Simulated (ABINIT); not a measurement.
# Nb (Im-3m) in ABINIT: further runs, part 2 of 2

ABINIT 10.8.3 (patched build).

**4. Band structure, SCAN**

File run.abi:

```
# Datasets: ground state, then fixed potential
ndtset 2

# Pseudopotentials
pp_dirpath "./"
pseudos "Nb.GGA_PBE-JTH.xml"

# Structure
acell 3*1.0
rprim
    -3.1444097851     3.1444097851     3.1444097851
     3.1444097851    -3.1444097851     3.1444097851
     3.1444097851     3.1444097851    -3.1444097851
ntypat 1
znucl 41
natom 1
typat 1
xred
     0.0000000000     0.0000000000     0.0000000000

# Plane-wave basis
ecut 489.804952 eV
pawecutdg 36.0

# Exchange and correlation
ixc -263267
usekden 1
pawxcdev 0

# Bands and occupations
occopt 3
tsmear 0.00183747

# SCF cycle
nstep 100

# Output
iomode 3
prtwf 0
prteig 0
prtebands 0
enunit 1
prtden1 1
prtkden1 1
prtvha1 1
prtvclmb1 1
prtpot1 1

# Dataset 1
kptopt1 1
ngkpt1 11 11 11
nshiftk1 1
shiftk1 0.0 0.0 0.0
nband1 11
tolvrs1 1.0e-7

# Dataset 2: bands along G-H-N-G-P-H
iscf2 -2
getden2 1
getkden2 1
nband2 15
nbdbuf2 2
tolwfr2 1.0e-12
kptopt2 -5
ndivsm2 5
prteig2 1
prtvol2 -3
kptbounds2
     0.0000000000     0.0000000000     0.0000000000
     0.5000000000    -0.5000000000     0.5000000000
     0.0000000000     0.0000000000     0.5000000000
     0.0000000000     0.0000000000     0.0000000000
     0.2500000000     0.2500000000     0.2500000000
     0.5000000000    -0.5000000000     0.5000000000
```

Potentials or basis: JTH PAW PBE v2.0.

On the command line:

```console
$ abinit run.abi > log 2>&1
```

run.abo:

```text
.Version 10.8.3 of ABINIT
 DATASET    1 : space group Im -3 m (#229); Bravais cI (body-center cubic)
================================================================================
 Values of the parameters that define the memory need for DATASET  1.
     intxc =       0    ionmov =       0      iscf =      17    lmnmax =      18
     lnmax =       6     mgfft =      24  mpssoang =       3    mqgrid =    3001
     natom =       1  nloc_mem =       2    nspden =       1   nspinor =       1
    nsppol =       1      nsym =      48    n1xccc =       1    ntypat =       1
    occopt =       3   xclevel =       2
       mpw =         470          nfft =       13824          nkpt =          56
 PAW method is used; the additional fine FFT grid is defined by:
   mgfftf=        30    nfftf =     27000
================================================================================
================================================================================

 DATASET    2 : space group Im -3 m (#229); Bravais cI (body-center cubic)
================================================================================
 Values of the parameters that define the memory need for DATASET  2.
     intxc =       0    ionmov =       0      iscf =      -2    lmnmax =      18
     lnmax =       6     mgfft =      24  mpssoang =       3    mqgrid =    3001
     natom =       1  nloc_mem =       2    nspden =       1   nspinor =       1
    nsppol =       1      nsym =      48    n1xccc =       1    ntypat =       1
    occopt =       3   xclevel =       2
       mpw =         468          nfft =       13824          nkpt =          30
 PAW method is used; the additional fine FFT grid is defined by:
   mgfftf=        30    nfftf =     27000
================================================================================
================================================================================

--------------------------------------------------------------------------------
[... 522 lines left out ...]

 ----iterations are completed or convergence reached----

 Mean square residual over all n,k,spin=   44.579E-14; max=  98.077E-14
 reduced coordinates (array xred) for    1 atoms
       0.000000000000      0.000000000000      0.000000000000

 cartesian coordinates (angstrom) at end:
    1      0.00000000000000     0.00000000000000     0.00000000000000
 length scales=  1.000000000000  1.000000000000  1.000000000000 bohr
              =  0.529177210544  0.529177210544  0.529177210544 angstroms
 Eigenvalues (   eV  ) for nkpt=  30  k points:
 kpt#   1, nband= 15, wtk=  1.00000, kpt=  0.0000  0.0000  0.0000 (reduced coord)
 -42.73144  -17.30187  -17.30187  -17.30187    7.20057   13.84505   13.84505   13.84505
  16.98814   16.98814   28.20401   28.20401   28.20401   39.20893   39.20893
 kpt#   2, nband= 15, wtk=  1.00000, kpt=  0.0714 -0.0714  0.0714 (reduced coord)
 -42.70779  -17.40055  -17.34611  -17.34611    7.62551   13.80372   13.80372   14.03938
  16.35684   17.20251   28.78223   28.93573   28.93573   35.64610   39.93167
 kpt#   3, nband= 15, wtk=  1.00000, kpt=  0.1429 -0.1429  0.1429 (reduced coord)
 -42.64310  -17.64436  -17.47136  -17.47136    8.76550   13.81074   13.81074   14.60751
  14.90191   17.73226   30.04940   30.86608   30.86608   31.49399   39.68396
 kpt#   4, nband= 15, wtk=  1.00000, kpt=  0.2143 -0.2143  0.2143 (reduced coord)
 -42.55369  -17.91760  -17.65536  -17.65536   10.19899   13.26682   14.11393   14.11393
  15.50489   18.21957   28.95414   31.39478   32.61566   32.61566   37.67280
 kpt#   5, nband= 15, wtk=  1.00000, kpt=  0.2857 -0.2857  0.2857 (reduced coord)
 -42.46042  -18.12015  -17.86307  -17.86307   11.12435   11.81113   14.88716   14.88716
  16.63766   18.60171   28.87633   30.72253   30.72253   32.59535   39.83222
 kpt#   6, nband= 15, wtk=  1.00000, kpt=  0.3571 -0.3571  0.3571 (reduced coord)
 -42.38209  -18.21639  -18.05275  -18.05275   10.70018   10.87117   16.18634   16.18634
[... 59 lines left out ...]
 -42.45499  -18.24323  -18.24323  -17.47330   11.22077   12.56139   12.56139   17.38051
  17.38051   23.82244   24.71003   24.71003   30.83920   34.30772   34.30772
 kpt#  27, nband= 15, wtk=  1.00000, kpt=  0.3750 -0.1250  0.3750 (reduced coord)
 -42.42151  -18.28039  -18.28039  -17.56011   11.88500   11.88500   12.14770   17.36921
  17.36921   24.15534   24.82155   24.82155   33.11247   33.11247   34.09706
 kpt#  28, nband= 15, wtk=  1.00000, kpt=  0.4167 -0.2500  0.4167 (reduced coord)
 -42.37363  -18.27106  -18.27106  -17.83712   10.88132   10.88132   14.25423   17.88748
  17.88748   24.28402   24.31203   24.31203   33.19911   33.19911   35.58794
 kpt#  29, nband= 15, wtk=  1.00000, kpt=  0.4583 -0.3750  0.4583 (reduced coord)
 -42.33085  -18.24532  -18.24532  -18.11757   10.07630   10.07630   17.13537   18.70090
  18.70090   23.23224   23.23224   23.70378   33.79553   34.03357   34.03357
 kpt#  30, nband= 15, wtk=  1.00000, kpt=  0.5000 -0.5000  0.5000 (reduced coord)
 -42.31368  -18.23267  -18.23267  -18.23267    9.77764    9.77764   19.19856   19.19856
  19.19856   22.58881   22.58881   22.58881   32.63424   34.48605   34.48605

== END DATASET(S) ==============================================================
================================================================================

 -outvars: echo values of variables after computation  --------
            acell      1.0000000000E+00  1.0000000000E+00  1.0000000000E+00 Bohr
           etotal1    -4.4162171539E+01
            fcart1    -0.0000000000E+00 -0.0000000000E+00 -0.0000000000E+00
            rprim     -3.1444097851E+00  3.1444097851E+00  3.1444097851E+00
                       3.1444097851E+00 -3.1444097851E+00  3.1444097851E+00
                       3.1444097851E+00  3.1444097851E+00 -3.1444097851E+00
           strten1     1.7990811368E-04  1.7990811368E-04  1.7990811368E-04
                       0.0000000000E+00  0.0000000000E+00  0.0000000000E+00
 Calculation completed.
```

What came out:

| Quantity | Value |
| --- | --- |
| Free energy | -1201.7139 eV |
| Pressure | -5.3 GPa |
| Band gap on the k mesh | none (metal or under the smearing width) |
| Valence electrons inside the program's atomic spheres | Nb 10.11 (radii [1.1753] Å) |

Levels at the corners of the path, in eV from the Fermi level:
```
point  band 2  band 3  band 4  band 5  band 6  band 7  band 8  band 9  band 10  band 11
    Γ  -30.71  -30.71  -30.71   -6.21    0.44    0.44    0.44    3.58     3.58    14.79
    H  -31.64  -31.64  -31.64   -3.63   -3.63    5.79    5.79    5.79     9.18     9.18
    N  -32.07  -31.14  -30.72   -3.76   -1.64    2.19    3.54    4.28     6.58    12.08
    Γ  -30.71  -30.71  -30.71   -6.21    0.44    0.44    0.44    3.58     3.58    14.79
    P  -31.40  -31.40  -31.40   -1.13   -1.13   -1.13    4.42    4.42     9.65    12.24
    H  -31.64  -31.64  -31.64   -3.63   -3.63    5.79    5.79    5.79     9.18     9.18
```

Caveat: totals of a meta-GGA on PAW files have another zero than those of a GGA; the PAW data sets were made with another functional, which shifts forces and pressure a little.

**5. Band structure, r2SCAN**

Edit run.abi of step 4 so:

```diff
@@ -5,3 +5,3 @@
 pp_dirpath "./"
-pseudos "Nb.GGA_PBE-JTH.xml"
+pseudos "Nb.LDA_PW-JTH.xml"
 
@@ -17,7 +17,7 @@
 typat 1
-xred
-     0.0000000000     0.0000000000     0.0000000000
+xcart
+     0.0000000000     0.0000000000     0.0000000000 Angstrom
 
 # Plane-wave basis
-ecut 489.804952 eV
+ecut 18.0
 pawecutdg 36.0
@@ -25,3 +25,3 @@
 # Exchange and correlation
-ixc -263267
+ixc -497498
 usekden 1
@@ -31,3 +31,3 @@
 occopt 3
-tsmear 0.00183747
+tsmear 0.05 eV
 
@@ -44,5 +44,2 @@
 prtkden1 1
-prtvha1 1
-prtvclmb1 1
-prtpot1 1
 
@@ -64,3 +61,3 @@
 kptopt2 -5
-ndivsm2 5
+ndivsm2 6
 prteig2 1
```

Potentials or basis: JTH PAW LDA v2.0.

On the command line:

```console
$ abinit run.abi > log 2>&1
```

The run converged. Its results:

```
Free energy                                           : -1189.5640 eV
Pressure                                              : -3.6 GPa
Band gap on the k mesh                                : none (metal or under the smearing width)
Valence electrons inside the program's atomic spheres : Nb 10.11 (radii [1.1753] Å)
```

Levels at the corners of the path, in eV from the Fermi level:
```
point  band 2  band 3  band 4  band 5  band 6  band 7  band 8  band 9  band 10  band 11
    Γ  -30.77  -30.77  -30.77   -6.23    0.48    0.48    0.48    3.52     3.52    14.74
    H  -31.69  -31.69  -31.69   -3.72   -3.72    5.73    5.73    5.73     9.32     9.32
    N  -32.11  -31.19  -30.78   -3.78   -1.61    2.15    3.52    4.23     6.49    12.04
    Γ  -30.77  -30.77  -30.77   -6.23    0.48    0.48    0.48    3.52     3.52    14.74
    P  -31.45  -31.45  -31.45   -1.15   -1.15   -1.15    4.37    4.37     9.96    12.17
    H  -31.69  -31.69  -31.69   -3.72   -3.72    5.73    5.73    5.73     9.32     9.32
```

Caveat: totals of a meta-GGA on PAW files have another zero than those of a GGA; the PAW data sets were made with another functional, which shifts forces and pressure a little.

**6. Equation of state, PBE, spin-orbit coupling, no magnetisation**

File run.abi:

```
ndtset 7
getwfk -1
scalecart1 3*0.9795861087
scalecart2 3*0.9864848297
scalecart3 3*0.9932883884
scalecart4 3*1.0000000000
scalecart5 3*1.0066227096
scalecart6 3*1.0131594038
scalecart7 3*1.0196128224

pp_dirpath "./"
pseudos "Nb.GGA_PBE-JTH.xml"

acell 3*1.0
rprim
    -3.1444097851     3.1444097851     3.1444097851
     3.1444097851    -3.1444097851     3.1444097851
     3.1444097851     3.1444097851    -3.1444097851
ntypat 1
znucl 41
natom 1
typat 1
xred
     0.0000000000     0.0000000000     0.0000000000

ecut 408.170794 eV
pawecutdg 30.0

kptopt 4
ngkpt 11 11 11
nshiftk 1
shiftk 0.0 0.0 0.0

ixc 11

nband 22
occopt 3
tsmear 0.05 eV

nspinor 2
nspden 1
pawspnorb 1

nstep 100
tolvrs 1.0e-9

iomode 3
prtwf 1
prtden 0
prteig 0
prtebands 0
```

Potentials or basis: JTH PAW PBE v2.0.

On the command line:

```console
$ abinit run.abi > log 2>&1
```

run.abo:

```text
.Version 10.8.3 of ABINIT
 DATASET    1 : space group I4 3 2 (#211); Bravais cI (body-center cubic)
================================================================================
 Values of the parameters that define the memory need for DATASET  1.
     intxc =       0    ionmov =       0      iscf =      17    lmnmax =      18
     lnmax =       6     mgfft =      20  mpssoang =       3    mqgrid =    3001
     natom =       1  nloc_mem =       2    nspden =       1   nspinor =       2
    nsppol =       1      nsym =      24    n1xccc =       1    ntypat =       1
    occopt =       3   xclevel =       2
       mpw =         335          nfft =        8000          nkpt =          66
 PAW method is used; the additional fine FFT grid is defined by:
   mgfftf=        30    nfftf =     27000
================================================================================
================================================================================
[... 71 lines left out ...]
 DATASET    7 : space group I4 3 2 (#211); Bravais cI (body-center cubic)
================================================================================
 Values of the parameters that define the memory need for DATASET  7.
     intxc =       0    ionmov =       0      iscf =      17    lmnmax =      18
     lnmax =       6     mgfft =      20  mpssoang =       3    mqgrid =    3001
     natom =       1  nloc_mem =       2    nspden =       1   nspinor =       2
    nsppol =       1      nsym =      24    n1xccc =       1    ntypat =       1
    occopt =       3   xclevel =       2
       mpw =         374          nfft =        8000          nkpt =          66
 PAW method is used; the additional fine FFT grid is defined by:
   mgfftf=        30    nfftf =     27000
[... 1371 lines left out ...]
            acell      1.0000000000E+00  1.0000000000E+00  1.0000000000E+00 Bohr
           etotal1    -5.7532849781E+01
           etotal2    -5.7533467423E+01
           etotal3    -5.7533741103E+01
           etotal4    -5.7533720397E+01
           etotal5    -5.7533415638E+01
           etotal6    -5.7532854528E+01
           etotal7    -5.7532062759E+01
            fcart1    -0.0000000000E+00 -0.0000000000E+00 -0.0000000000E+00
            fcart2    -0.0000000000E+00 -0.0000000000E+00 -0.0000000000E+00
            fcart3    -0.0000000000E+00 -0.0000000000E+00 -0.0000000000E+00
            fcart4    -0.0000000000E+00 -0.0000000000E+00 -0.0000000000E+00
            fcart5    -0.0000000000E+00 -0.0000000000E+00 -0.0000000000E+00
            fcart6    -0.0000000000E+00 -0.0000000000E+00 -0.0000000000E+00
            fcart7    -0.0000000000E+00 -0.0000000000E+00 -0.0000000000E+00
            rprim1    -3.0802201455E+00  3.0802201455E+00  3.0802201455E+00
                       3.0802201455E+00 -3.0802201455E+00  3.0802201455E+00
                       3.0802201455E+00  3.0802201455E+00 -3.0802201455E+00
[... 17 lines left out ...]
                       3.2060805358E+00  3.2060805358E+00 -3.2060805358E+00
           strten1    -2.6590282047E-04 -2.6590282047E-04 -2.6590282047E-04
                       0.0000000000E+00  0.0000000000E+00  0.0000000000E+00
           strten2    -1.3023472017E-04 -1.3023472017E-04 -1.3023472017E-04
                       0.0000000000E+00  0.0000000000E+00  0.0000000000E+00
           strten3    -3.9382676033E-06 -3.9382676033E-06 -3.9382676033E-06
                       0.0000000000E+00  0.0000000000E+00  0.0000000000E+00
           strten4     1.1182605760E-04  1.1182605760E-04  1.1182605760E-04
                       0.0000000000E+00  0.0000000000E+00  0.0000000000E+00
           strten5     2.1815013822E-04  2.1815013822E-04  2.1815013822E-04
                       0.0000000000E+00  0.0000000000E+00  0.0000000000E+00
           strten6     3.1515979394E-04  3.1515979394E-04  3.1515979394E-04
                       0.0000000000E+00  0.0000000000E+00  0.0000000000E+00
           strten7     4.0319825696E-04  4.0319825696E-04  4.0319825696E-04
                       0.0000000000E+00  0.0000000000E+00  0.0000000000E+00
 Calculation completed.
```

Results:

```
Equilibrium volume                      : 18.21 Å³/atom
Bulk modulus                            : 172 GPa
Pressure derivative of the bulk modulus : 3.5
```

Energy against volume, from the lowest point:
```csv
volume (Å³/atom),energy (meV/atom)
17.322,24.25
17.691,7.45
18.060,0.00
18.428,0.56
18.797,8.86
19.165,24.12
19.534,45.67
```

Caveat: the cutoff is too short for stress, so the log's stress isn't used; pressures at fixed basis lie under the slope of the energies.

**7. For comparison**

An earlier run on the cell as given: functional PBE; potentials or basis JTH PAW PBE v2.0; cutoff 435 eV; k mesh 11 × 11 × 11; occupations fermi-dirac, width 0.05 eV; no spin polarisation.

- Pressure: -2.5 GPa
- Band gap on the k mesh: none (metal or under the smearing width)
- Valence electrons inside the program's atomic spheres: Nb 10.13 (radii [1.1753] Å)

**8. Summary**

| task | level | potentials or basis | spin | cutoff (eV) | dispersion computed by | fine-grid cutoff | gap on the mesh (eV) | pressure (GPa) | V0 of scaled cells (Å³/atom) | B0 (GPa) |
| --- | --- | --- | --- | --- | --- | --- | --- | --- | --- | --- |
| equation of state | RPBE+D3 | JTH PAW PBE v2.0 | off | 408 | simple-dftd3 1.7.0 | 816.342 eV | - | - | 17.65 | 168 |
| equation of state | BLYP+D3(BJ) | JTH PAW PBE v2.0 | off | 408 | - | 816.342 eV | - | - | - | - |
| band structure | SCAN | JTH PAW PBE v2.0 | off | 490 | - | 979.61 eV | none | -5.3 | - | - |
| band structure | r2SCAN | JTH PAW LDA v2.0 | off | 490 | - | 979.61 eV | none | -3.6 | - | - |
| equation of state | PBE | JTH PAW PBE v2.0 | SOC, no magnetisation | 408 | - | 816.342 eV | - | - | 18.21 | 172 |
| single point | PBE | JTH PAW PBE v2.0 | off | 435 | - | 870.764 eV | none | -2.5 | - | - |

Alike in all rows: cell as given; k mesh 11 × 11 × 11; smearing fermi-dirac 0.05 eV.

Caveats: the PAW data sets were made with another functional, which shifts forces and pressure a little (some runs); pressures at fixed basis lie under the slope of the energies (some runs); totals of a meta-GGA on PAW files have another zero than those of a GGA (some runs); the minimum lies near or beyond the end of the volumes run (some runs).

Total energies depend on the potentials used, so only differences within one code and one set of settings carry meaning.

**9. How close it comes**

Step 2. Measured bulk modulus of Nb: 169 GPa (quoted in “Pressure effects on the electronic structure and superconductivity of (TaNb)0.67(HfZrTi)0.33 high entropy alloy”, 2019, arxiv:1910.08312). This calculation gives 168 GPa (-0.6 %). The fit is for a static lattice scaled at fixed shape and fixed fractional positions.

Step 6. A measured bulk modulus of Nb is 169 GPa (quoted in “Pressure effects on the electronic structure and superconductivity of (TaNb)0.67(HfZrTi)0.33 high entropy alloy”, 2019, arxiv:1910.08312); the calculated 172 GPa misses it by +1.7 %. The fit is for a static lattice scaled at fixed shape and fixed fractional positions.
